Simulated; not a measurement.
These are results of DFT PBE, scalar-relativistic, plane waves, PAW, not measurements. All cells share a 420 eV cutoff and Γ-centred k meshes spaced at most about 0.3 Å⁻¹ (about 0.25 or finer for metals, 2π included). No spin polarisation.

Temperature and zero-point effects are left out.

Problem. Which of these relaxed structures of AlGa₃N₄ is the lowest in energy?
A.

```
CELL_PARAMETERS angstrom
5.19351 0.00000 0.00000
0.00000 3.19545 0.00000
-0.00398 0.00000 5.53221
ATOMIC_POSITIONS crystal
Al 0.00051 0.50000 0.66731
Ga 0.49912 0.50000 0.33519
Ga 0.49918 0.00000 0.83130
Ga 0.99981 0.00000 0.16623
N 0.11932 0.50000 0.34120
N 0.11700 0.00000 0.82530
N 0.62019 0.00000 0.16616
N 0.63247 0.50000 0.66731
```

B.

```
CELL_PARAMETERS angstrom
-2.10935 2.10935 4.23011
2.10935 -2.10935 4.23011
2.10935 2.10935 -4.23011
ATOMIC_POSITIONS crystal
Al 0.00000 0.00000 0.00000
Ga 0.25000 0.75000 0.50000
Ga 0.75000 0.25000 0.50000
Ga 0.50000 0.50000 0.00000
N 0.50000 0.00000 0.50000
N 0.00000 0.50000 0.50000
N 0.24304 0.24304 0.00000
N 0.75696 0.75696 0.00000
```

C.

```
CELL_PARAMETERS angstrom
1.54261 0.89062 10.41023
-1.54261 0.89062 10.41023
0.00000 -1.78125 10.41023
ATOMIC_POSITIONS crystal
Al 0.50000 0.50000 0.50000
Ga 0.24258 0.24258 0.24258
Ga 0.75742 0.75742 0.75742
Ga 0.00000 0.00000 0.00000
N 0.29960 0.29960 0.29960
N 0.70040 0.70040 0.70040
N 0.13024 0.13024 0.13024
N 0.86976 0.86976 0.86976
```

Solution. A. The next of these, B, lies 0.42 eV/atom higher. Forms: A Pm; B I4/mmm; C R-3m. Counting N atoms around Al and Ga (those within 1.25 times the shortest such distance or 1.15 times the sum of covalent radii; a plus sign parts nearer from farther groups; a slash parts the counts of unlike sites): A has Al 4, Ga 4; B has Al 6, Ga 6; C has Al 6, Ga 1+3/6. Origin: A, reached from a Materials Project cell; B and C, invented.

Cells relaxed within their symmetry can be saddle points. Some candidate types were left out of the draw beforehand, so a known form may be missing.
